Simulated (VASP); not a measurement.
## MnPd in VASP: convergence with SIGMA

Input of the first run (SIGMA 0.3 eV); the others differ in this setting and in those tied to it:

The input INCAR:

```
SYSTEM = MnPd
  PREC = Accurate
  ENCUT = 520
  EDIFF = 1E-6
  ISMEAR = -1
  SIGMA = 0.3
  LREAL = .False.
  LASPH = .True.
  NELM = 100
  ALGO = Normal
  ISIF = 2
  LWAVE = .False.
  LCHARG = .False.
  ISPIN = 2
  MAGMOM = 0 4
  LORBIT = 11
  LMAXMIX = 4
  GGA = PE
  NBANDS = 22
```

Contents of KPOINTS:

```
Automatic mesh
0
Gamma
  9 9 9
  0 0 0
```

Contents of POSCAR:

```
MnPd
1.0
    3.1101250800      0.0000000000      0.0000000000
    0.0000000000      3.1101250800      0.0000000000
    0.0000000000      0.0000000000      3.1101250800
Pd Mn
1 1
Direct
    0.5000000000      0.5000000000      0.5000000000
    0.0000000000      0.0000000000      0.0000000000
```

Potentials or basis: VASP PAW PBE potentials, release 64 (Pd, Mn_pv).

The run is started by

```console
$ cat potpaw_PBE.64/Pd/POTCAR potpaw_PBE.64/Mn_pv/POTCAR > POTCAR
$ mpirun -np 1 vasp_std > vasp.out
```

The cell comes from a database or a generator and needn't be the stable form of this composition.

Hardware: 1 thread of AMD EPYC 9R45 (Zen 5), with other jobs on the host.

Q: The values tried are 0.3 eV, 0.2 eV, 0.15 eV, 0.1 eV, 0.05 eV, 0.02 eV, 0.01 eV, loosest first. From which on does the energy stay within 1 meV/atom of the tightest run that finished?

A: From 0.05 eV on.

| SIGMA | energy less the tightest run, at zero smearing (meV/atom) | pressure (GPa) | largest site moment (μB) | SCF cycles | CPU time (s) | peak memory (GiB) |
| --- | --- | --- | --- | --- | --- | --- |
| 0.3 eV | 7.10 | 0.87 | 3.80 | 15 | 29 | 0.14 |
| 0.2 eV | -5.12 | 1.28 | 3.89 | 15 | 28 | 0.14 |
| 0.15 eV | -5.34 | 1.32 | 3.91 | 15 | 27 | 0.14 |
| 0.1 eV | -3.30 | 1.08 | 3.91 | 14 | 25 | 0.13 |
| 0.05 eV | -0.65 | 1.13 | 3.90 | 15 | 24 | 0.14 |
| 0.02 eV | 0.12 | 0.74 | 3.88 | 14 | 27 | 0.14 |
| 0.01 eV | 0.00 | 0.68 | 3.87 | 15 | 28 | 0.14 |

Against the tightest run, the pressure stays within 0.1 GPa from 0.02 eV on; the largest site moment stays within 0.02 μB from 0.02 eV on. Narrower smearing needs a denser k mesh, so at a fixed mesh the narrowest width isn't the most accurate. The tightest run that finished is the yardstick and may itself not be fully converged.
